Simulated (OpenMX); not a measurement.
# Ga2O3 under changes of volume

One of the cells (9.604 Å³/atom); the others are scaled copies at fixed shape and fractional positions:

```
Ga O
1.0
     2.31792    1.25813    4.47427
    -2.55099    1.42870    4.54915
     0.03118   -3.00436    4.61371
Ga O
4 6
Direct
  0.35532 0.35765 0.35486
  0.14258 0.14427 0.14809
  0.64685 0.64193 0.64522
  0.85929 0.85231 0.85450
  0.55159 0.94818 0.25058
  0.24989 0.55250 0.94857
  0.94469 0.25449 0.54970
  0.44761 0.05485 0.74695
  0.74922 0.44350 0.05594
  0.05295 0.75033 0.44558
```

- Program: OpenMX 3.8.5
- Functional: PBE
- Potentials or basis: OpenMX 2013 PBE set, Ga7.0-s2p2d1, O6.0-s2p2, fixed grid of 54 × 56 × 56 points
- k mesh: 7 × 7 × 7
- Occupations: fermi-dirac, width 0.05 eV
- Spin: no spin polarisation

| volume (Å³/atom) | energy over the lowest point (meV/atom) | gap on the mesh (eV) | largest force (eV/Å) |
| --- | --- | --- | --- |
| 9.027 | 145.03 | 3.24 | 1.376 |
| 9.219 | 104.03 | 2.99 | 1.334 |
| 9.412 | 70.67 | 2.76 | 1.228 |
| 9.604 | 44.23 | 2.54 | 1.161 |
| 9.796 | ? | ? | ? |
| 9.988 | 9.47 | 2.12 | 1.040 |
| 10.180 | 0.00 | 1.92 | 0.970 |

Q: What does the run at 9.796 Å³/atom give?

A: Energy over the lowest point 24.04 meV/atom; gap on the mesh 2.32 eV; largest force 1.131 eV/Å.

Worked out: A Birch-Murnaghan fit of order 3 (a polynomial in V^(-2/3)) to the other rows has no minimum within the range. It gives 24.06 meV/atom at 9.796 Å³/atom, against the run's 24.04. A straight line through the other rows of the gap, of slope -10.9 eV per unit of ln V, gives 2.33 eV, against the run's 2.32.

Energies are extrapolated to zero smearing.

Caveats: the basis has few d functions beyond the semicore shells, which can make volumes several per cent too large; an odd mesh through Γ misses points on the zone boundary, where band edges often lie; the basis of atomic orbitals isn't converged, which shifts pressures, moduli and gaps; forces of over 1 eV/Å show positions far from the minimum, so gaps and moduli don't describe the material at rest (some runs). Spin-orbit coupling on Ga is left out.

Cost: 7 timed runs behind this (PBE single point; inputs of 10 atoms) needed 5 to 5.6 min of wall time each (median 5.3 min), on one thread of Arm Neoverse V1. Launch command: `openmx Ga2O3.dat -nt 1 > Ga2O3.std`. The hosts were shared, so the times are rough.
